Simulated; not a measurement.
A plane-wave DFT run (scalar-relativistic PAW potentials unless the input names others): input and command.

```yaml
crystal:
  lattice:
    - [2.69095, -6.8495, 0.0]
    - [2.69095, 6.8495, 0.0]
    - [-2.2675464259, 0.0, 9.3145656241]
  atoms:
    - { symbol: te, position: [0.05428, 0.63482, 0.06509] }
    - { symbol: Te, position: [0.63482, 0.05428, 0.56509] }
    - { symbol: Te, position: [0.54084, 0.6003, 0.30139] }
    - { symbol: Te, position: [0.6003, 0.54084, 0.80139] }
    - { symbol: P, position: [0.19471, 0.00089, 0.3607] }
    - { symbol: P, position: [0.00089, 0.19471, 0.8607] }
    - { symbol: P, position: [0.8541, 0.2203, 0.2677] }
    - { symbol: P, position: [0.2203, 0.8541, 0.7677] }
    - { symbol: O, position: [0.2977, 0.8895, 0.4074] }
    - { symbol: O, position: [0.8895, 0.2977, 0.9074] }
    - { symbol: O, position: [0.7696, 0.3384, 0.1964] }
    - { symbol: O, position: [0.3384, 0.7696, 0.6964] }
    - { symbol: O, position: [0.2776, 0.8958, 0.9318] }
    - { symbol: O, position: [0.8958, 0.2776, 0.4318] }
    - { symbol: O, position: [0.1205, 0.9353, 0.1933] }
    - { symbol: O, position: [0.9353, 0.1205, 0.6933] }
    - { symbol: O, position: [0.7317, 0.5149, 0.9713] }
    - { symbol: O, position: [0.5149, 0.7317, 0.4713] }
    - { symbol: O, position: [0.1261, 0.3575, 0.2272] }
    - { symbol: O, position: [0.3575, 0.1261, 0.7272] }
    - { symbol: O, position: [0.4231, 0.3169, 0.4191] }
    - { symbol: O, position: [0.3169, 0.4231, 0.9191] }
    - { symbol: O, position: [0.9375, 0.8665, 0.418] }
    - { symbol: O, position: [0.8665, 0.9375, 0.918] }
    - { symbol: O, position: [0.6256, 0.904, 0.2116] }
    - { symbol: O, position: [0.904, 0.6256, 0.7116] }
basis:
  ecutwfc: 420
kpoints:
  mp_grid: { grid: [6, 6, 4] }
hamiltonian:
  xc: pbe
scf:
  occupations: { method: gaussian, width: 0.02 }
  max_iter: 100
output:
  forces: true
  eigenvalues: true
  stress: true
```

```bash
dft run input.yaml --threads 4 --pin off --max-ram 7168MiB --backend cpu --events-out ev --progress --plain --runs-dir out
```

Task: Will this input run?

Result: The program refuses it, because of an unknown element (crystal.atoms[0].symbol: "Te" → "te"). With the sound run's settings it is accepted.

Abridged log:
```
Error: YAML parse error: error: line 7 column 17: `te` is not an element symbol (H … Og, case-exact)
 --> <input>:7:17
  |
5 |     - [-2.2675464259, 0.0, 9.3145656241]
6 |   atoms:
7 |     - { symbol: te, position: [0.05428, 0.63482, 0.06509] }
  |                 ^ `te` is not an element symbol (H … Og, case-exact)
8 |     - { symbol: Te, position: [0.63482, 0.05428, 0.56509] }
9 |     - { symbol: Te, position: [0.54084, 0.6003, 0.30139] }
  |
```